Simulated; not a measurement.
Runs of the program on NbC (Niobocarbide). It takes space group Fm-3m (No. 225, cubic). The conventional cell has a = 4.469 Å, b = 4.469 Å, c = 4.469 Å, α = 90.00°, β = 90.00°, γ = 90.00°. Nb (site symmetry m-3m) has 6 C at 2.23 Å as nearest neighbours. Around C (site symmetry m-3m) lie 6 Nb at 2.23 Å.

| task | level | k mesh | cutoff (eV) | smearing | basis error allowed | mesh quality | gap on the mesh (eV) | pressure (GPa) |
| --- | --- | --- | --- | --- | --- | --- | --- | --- |
| phonons | LDA | 7 × 7 × 7 | 306 | fermi-dirac 0.05 eV | 0.001 eV/atom | coarse | none | - |
| band structure | BLYP | 10 × 10 × 10 | 289 | fermi-dirac 0.05 eV | 0.001 eV/atom | not flagged | - | 13.9 |
| band structure | RPBE | 10 × 10 × 10 | 288 | fermi-dirac 0.05 eV | 0.001 eV/atom | not flagged | - | 6.9 |
| single point | PBE | 10 × 10 × 10 | 288 | gaussian 0.023 eV | 0.001 eV/atom | not flagged | none | (a) |
| single point | PBE | 4 × 4 × 4 | 253 | fermi-dirac 0.04 eV | 0.003 eV/atom | coarse | none | 4.8 |

Alike in all rows: potentials or basis all-electron LAPW, scalar-relativistic; no spin polarisation; cell as given.

Question: Estimate the missing entries.

Answer: (a) 3.1.

Caveats: some runs use coarse meshes; the k mesh is thin for a metal, which can move the energy by tens of meV per atom (some runs); a metal's response needs a denser mesh (some runs).

A k mesh can miss the band edges, and the runs leave out spin-orbit coupling on Nb.

A gap of «none» marks a metal or a gap under the smearing width.

The runs don't all hold the same shells in valence.

Wall times: PBE single point (2 runs, 2 atoms), 1.5 to 6.8 s each; RPBE band structure (2 atoms), 9.9 s; BLYP band structure (2 atoms), 15 s; LDA phonon run, 19 s. They ran on one thread of Arm Neoverse V2. Launch command: `dft run input.yaml --threads 1 --pin off --max-ram 3072MiB --backend cpu --events-out ev --progress --plain --runs-dir out`. This isn't a like-for-like benchmark. The hosts were shared, so the times are rough. The program was a development build.
